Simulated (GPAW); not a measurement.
A run of GPAW 26.7.0:

The input run.py:

```python
from ase import Atoms
from ase.eos import EquationOfState
from ase.io import Trajectory
from ase.units import GPa
from gpaw import GPAW, PW, setup_paths

setup_paths.insert(0, '.')

atoms = Atoms(['Ru', 'Nb', 'Nb', 'Nb'],
              cell=[[0.0, 3.23185431, 3.23185431],
                    [3.23185431, 0.0, 3.23185431],
                    [3.23185431, 3.23185431, 0.0]],
              scaled_positions=[[0.0, 0.0, 0.0],
                                [0.5, 0.5, 0.5],
                                [0.75, 0.75, 0.75],
                                [0.25, 0.25, 0.25]],
              pbc=True)

traj = Trajectory('eos.traj', 'w')
volumes, energies = [], []
for x in [0.94, 0.96, 0.98, 1.0, 1.02, 1.04, 1.06]:
    a = atoms.copy()
    a.set_cell(atoms.cell * x**(1 / 3), scale_atoms=True)
    calc = GPAW(mode=PW(600),
                xc='PBEsol',
                kpts={'size': (7, 7, 7), 'gamma': True},
                occupations={'name': 'fermi-dirac', 'width': 0.05},
                nbands=49,
                convergence={'density': 1e-05, 'energy': 1e-05},
                maxiter=150,
                txt=f'eos-{x:.2f}.txt')
    a.calc = calc
    energies.append(a.get_potential_energy(force_consistent=True))
    volumes.append(a.get_volume())
    p = -a.get_stress()[:3].mean() / GPa
    calc.write(f'eos-{x:.2f}.gpw')
    traj.write(a)
    print(f'{x:.2f} {volumes[-1]:10.4f} A^3 {energies[-1]:14.6f} eV {p:9.3f} GPa', flush=True)

v0, e0, B = EquationOfState(volumes, energies, eos='birchmurnaghan').fit()
print(f'V0 = {v0:.4f} A^3, E0 = {e0:.6f} eV, B0 = {B / GPa:.2f} GPa')
```

Potentials or basis: PAW data sets generated in the run's folder for this functional, pw.

Run with:

```sh
$ gpaw-setup -f PBEsol Nb Ru
$ OMP_NUM_THREADS=1 python run.py
```

Hardware: 1 thread of Arm Neoverse V2, with other jobs on the host.

Task: Estimate the wall time of this run.

Result: Wall time 6.5 min on 1 thread of Arm Neoverse V2, with other jobs on the host, peak memory 0.36 GiB. Counts: scf iterations 77, plane waves 2136, bands 49, k points 20.
